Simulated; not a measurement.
Runs of the program on Pb. Symmetry: Fd-3m, No. 227, cubic system. Conventional cell: a = 6.878 Å, b = 6.878 Å, c = 6.878 Å, α = 90.00°, β = 90.00°, γ = 90.00°. Pb (site symmetry -43m) has 4 Pb at 2.98 Å as nearest neighbours. This isn't the form of Pb at room conditions, which is fcc.

```tsv
task	level	smearing	pressure (GPa)
band structure	r2SCAN	fermi-dirac 0.05 eV	1.1
band structure	PBEsol	fermi-dirac 0.05 eV	0.5
band structure	LDA	fermi-dirac 0.05 eV	-0.7
single point	PBEsol	gaussian 0.02 eV	(a)
```

Alike in all rows: potentials or basis all-electron LAPW, scalar-relativistic; no spin polarisation; cell as given; k mesh 7 × 7 × 7; cutoff (eV) 231; basis error allowed 0.001 eV/atom.

Problem. Fill in the values left out.

Solution. (a) 0.4.

Runs at the PBE level aren't shown here.

Timing: 4 timed runs behind this (inputs of 2 atoms) took 10 to 31 s of wall time each, on one thread of Arm Neoverse V1 or Arm Neoverse V2. The hosts were shared, and the program was a development build.
